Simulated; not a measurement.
Cd2TeSe (P-4m2) from a database structure at its r2SCAN geometry, run at 2 levels of theory. No spin polarisation and no zero-point or thermal motion.

The LDA input:
```yaml
crystal:
  lattice:
    - [4.4956462555, 0.0, 0.0]
    - [0.0, 4.4956462555, 0.0]
    - [0.0, 0.0, 6.3241106464]
  atoms:
    - { symbol: Cd, position: [0.5, 0.0, 0.7678224533] }
    - { symbol: Cd, position: [0.0, 0.5, 0.2321775467] }
    - { symbol: Te, position: [0.0, 0.0, 0.5] }
    - { symbol: Se, position: [0.5, 0.5, 0.0] }
kpoints:
  mp_grid: { grid: [6, 6, 4] }
  band_path:
    path:
      - [0.0, 0.0, 0.0]
      - [0.0, 0.5, 0.0]
      - [0.5, 0.5, 0.0]
      - [0.0, 0.0, 0.5]
      - [0.0, 0.5, 0.5]
      - [0.5, 0.5, 0.5]
    npoints: 1
hamiltonian:
  xc: lda
scf:
  occupations: { method: fixed }
  n_extra_bands: 5
output:
  forces: true
  stress: true
  eigenvalues: true
```

Main results, then, where recorded, the levels near the gap in eV from the Fermi energy (columns number the bands from 0), one row a point of the path (Γ, X, M, Z, R, A):
```
Crystal: 4 atoms, lattice volume = 127.816 Å³
Symmetry: 8 space group operations
Space group: P-4m2 (ITA 115)
```
```
Basis set: ecut = 420 eV, 2477 PW (Γ)
Bands: 41, of which v1, the nominal top of the filled ones, is band 36 counted from 1 (35 counted from 0)
k-points: 30 of 144 (time reversal used)
Free energy (F): -28447.907497 eV
Fermi energy:    6.804058 eV
--- Forces (eV/Å), atoms counted from 1 ---
  atom   1  Cd      0.00000      0.00000    -0.03986
  atom   2  Cd      0.00000      0.00000      0.03986
  atom   3  Te      0.00000      0.00000      0.00000
  atom   4  Se      0.00000      0.00000      0.00000
--- Stress (GPa, compression-positive) ---
       -2.909092       0.000000       0.000000
        0.000000      -2.909092       0.000000
        0.000000       0.000000      -2.887246
  P = ⅓ Tr σ = -2.9018 GPa (-29.018 kbar)
```
```tsv
band_33	band_34	band_35	band_36	band_37	band_38
-0.071	0.000	0.000	0.197	2.773	2.937
-2.065	-1.198	-0.447	2.840	3.418	4.871
-1.818	-1.818	-1.633	2.581	2.760	2.974
-1.441	-0.719	-0.719	2.779	2.873	3.447
-0.825	-0.747	-0.407	1.424	2.178	5.485
-2.246	-2.246	-2.091	4.243	4.243	4.549
```

LDA gives a direct gap of 0.20 eV at Γ.

Task: Another run on the same cell gave
```
Basis set: ecut = 500 eV, 3275 PW (Γ)
Bands: 41, of which v1, the nominal top of the filled ones, is band 36 counted from 1 (35 counted from 0)
k-points: 30 of 144 (time reversal used)
Free energy (F): -29011.913985 eV
Fermi energy:    6.857872 eV
--- Forces (eV/Å), atoms counted from 1 ---
  atom   1  Cd      0.00000      0.00000      0.00052
  atom   2  Cd      0.00000      0.00000    -0.00052
  atom   3  Te      0.00000      0.00000      0.00000
  atom   4  Se      0.00000      0.00000      0.00000
--- Stress (GPa, compression-positive) ---
       -0.005743       0.000000       0.000000
        0.000000      -0.005743       0.000000
        0.000000       0.000000      -0.011671
  P = ⅓ Tr σ = -0.0077 GPa (-0.077 kbar)
```
```tsv
band_33	band_34	band_35	band_36	band_37	band_38
-0.081	0.000	0.000	0.924	3.270	3.430
-2.053	-1.221	-0.430	3.442	4.048	5.303
-1.831	-1.831	-1.648	3.047	3.233	3.462
-1.460	-0.704	-0.704	3.333	3.447	3.947
-0.834	-0.752	-0.391	2.028	2.844	6.013
-2.265	-2.265	-2.083	4.796	4.796	4.946
```
Which level of theory and mesh gave it?

Result: It is r2SCAN, on 6×6×4; the blocks that differ from the first input, but for the band path:
```yaml
hamiltonian:
  xc: r2scan
```
The r2SCAN gap is direct at Γ: 0.92 eV. The mean stress is close to zero (-0.01 GPa).

Totals of different functionals can't be compared.

Spin-orbit coupling is left out, which matters wherever the heavy atoms make up the band edges.

Time and hardware: 5 timed runs behind this (inputs of 4 atoms) needed 9.1 to 75 s of wall time each (median 24 s), on 2 threads of Arm Neoverse V1. Of these: LDA single point, 9.1 s; r2SCAN single point, 24 s; r2SCAN relaxation, 75 s. Launch command: `dft run input.yaml --threads 2 --pin off --max-ram 2211MiB --backend cpu --events-out ev --progress --plain --runs-dir out`. This isn't a like-for-like benchmark. The hosts were shared, and the program was a development build.
